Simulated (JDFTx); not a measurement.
Crystal: ZnS.

```
CELL_PARAMETERS angstrom
0.00000 2.70200 2.70200
2.70200 0.00000 2.70200
2.70200 2.70200 0.00000
ATOMIC_POSITIONS crystal
Zn 0.75000 0.75000 0.75000
S 0.00000 0.00000 0.00000
```

Base run:

| Quantity | Value |
| --- | --- |
| Program | JDFTx 1.7.0 (patched build) |
| Functional | PBE |
| Potentials or basis | PseudoDojo-SR-PBE-0.5-standard |
| Cutoff | 1143 eV |
| Density cutoff | 9143 eV |
| k mesh | 9 × 9 × 9 |
| Occupations | fermi-dirac, width 0.05 eV |
| Spin | no spin polarisation |

Its results: band gap on the k mesh 2.11 eV, direct.

The run is repeated on the same cell with these changes: functional from PBE to LDA; potentials or basis from PseudoDojo-SR-PBE-0.5-standard to PseudoDojo-SR-LDA-0.4.1-standard; cutoff from 1143 eV to 980 eV; density cutoff from 9143 eV to 7837 eV. What comes out?

Band gap on the k mesh 1.86 eV, direct.

Caveats: the empty levels aren't tightly converged.

Wall time of the runs with 2 atoms in the input: LDA single point, 89 s; PBE single point, 2.9 min. They ran on one thread of Arm Neoverse V1. Launch command: `jdftx -c 1 -i ZnS.in -o ZnS.out`. Each time covers all that its run computed. The hosts were shared with other jobs.
